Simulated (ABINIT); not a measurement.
**In2Au in ABINIT: convergence with k mesh**

Input of the first run (k mesh 1 × 1 × 1); the others differ in this setting and in those tied to it:

The input run.abi:

```
pp_dirpath "./"
pseudos "Au.GGA_PBE-JTH.xml, In.GGA_PBE-JTH_sp.xml"

acell 3*1.0
rprim
     0.0000000000     6.1434996312     6.1434996312
     6.1434996312     0.0000000000     6.1434996312
     6.1434996312     6.1434996312     0.0000000000
ntypat 2
znucl 79 49
natom 3
typat 1 2 2
xcart
     0.0000000000     0.0000000000     0.0000000000
     9.2152494467     9.2152494467     9.2152494467
     3.0717498156     3.0717498156     3.0717498156

ecut 22.0
pawecutdg 44.0
pawxcdev 0

kptopt 1
ngkpt 1 1 1
nshiftk 1
shiftk 0.0 0.0 0.0

ixc -116133

nband 13
occopt 6
tsmear 0.1 eV

nstep 100
tolvrs 1.0e-9

iomode 3
prtwf 0
prtden 0
prteig 0
prtebands 0
enunit 2
```

Potentials or basis: JTH PAW PBE v2.0 sp.

Command:

```console
$ abinit run.abi > log 2>&1
```

Hardware: 1 thread of Intel(R) Xeon(R) 6975P-C (Granite Rapids), on a shared host.

```
      k mesh  energy less the tightest run (meV/atom)  pressure (GPa)  SCF cycles  CPU time (s)  peak memory (GiB)
   1 × 1 × 1                                  6309.60           56.14          23            16               0.15
   2 × 2 × 2                                   494.64            7.74          20            15               0.15
   3 × 3 × 3                                    43.40            1.90          28            24               0.15
   4 × 4 × 4                                     6.11            1.78          29            30               0.16
   5 × 5 × 5                                     6.45            1.93          45            53               0.16
   6 × 6 × 6                                    -2.58            2.30          32            47               0.16
   7 × 7 × 7                                     4.59            2.08          28            49               0.17
   9 × 9 × 9                                     1.37            2.18          28            74               0.19
10 × 10 × 10                                     0.00            1.80          26            87                0.2
```

Not settled before the last step: the energy (to 1 meV/atom), the pressure (to 0.1 GPa). Meshes of other sizes hit other points, so gaps and Fermi surfaces needn't settle smoothly. The tightest run that finished is the yardstick and may itself not be fully converged.

Caveat, for the tightest run too: the PAW data sets were made with another functional, which shifts forces and pressure a little; this set keeps more shells in the core, which shifts pressures and gaps; the atomic spheres overlap. The run has no spin-orbit coupling, so splittings on Au are missing.
